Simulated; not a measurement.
**Two runs on LiPt**

The cell is the one relaxed in the Materials Project (mp-11807), not relaxed further here; entries there can be hypothetical.

First run: DFT, PBE, all-electron PAW with datasets made for the crystal, scalar-relativistic.

Command: `dft run input.yaml --threads 1 --pin off --max-ram 2048MiB --backend cpu --events-out ev --progress --plain --runs-dir out` The run took 21 s on 1 thread of Arm Neoverse V1, with other jobs on the host, peak memory 0.61 GiB.

```yaml
crystal:
  lattice:
    - [2.746276649, 0.0, 0.0]
    - [-1.3731383245, 2.3783453438, 0.0]
    - [0.0, 0.0, 4.17046502]
  atoms:
    - { symbol: Li, position: [0.0, 0.0, 0.5] }
    - { symbol: Pt, position: [0.6666666667, 0.3333333333, 0.0] }
kpoints:
  mp_grid: { grid: [14, 14, 8] }
scf:
  occupations: { method: fermi_dirac, width: 0.03 }
hamiltonian:
  xc: pbe
  pseudopotentials: { kind: all_electron, datasets: crystal, nuclear_model: point }
output:
  forces: true
  stress: true
  eigenvalues: true
  efg: { contact_densities: true }
```

Result: converged; pressure 2.44 GPa; 10 SCF iterations.

Spin polarisation is left out, and whether a magnetic state lies lower isn't shown here.

Spin–orbit coupling is left out, though it moves levels of the heavy atoms by tenths of an eV or more.

The input is then changed:

```diff
@@ -10,5 +10,5 @@
   mp_grid: { grid: [14, 14, 8] }
 scf:
-  occupations: { method: fermi_dirac, width: 0.03 }
+  occupations: { method: tetrahedron_uncorrected }
 hamiltonian:
   xc: pbe
```

Problem. Predict the outcome of the changed run.

Solution. It converged; energy at zero smearing +29.7 meV/atom from the first run; pressure 2.73 GPa; 12 SCF iterations.
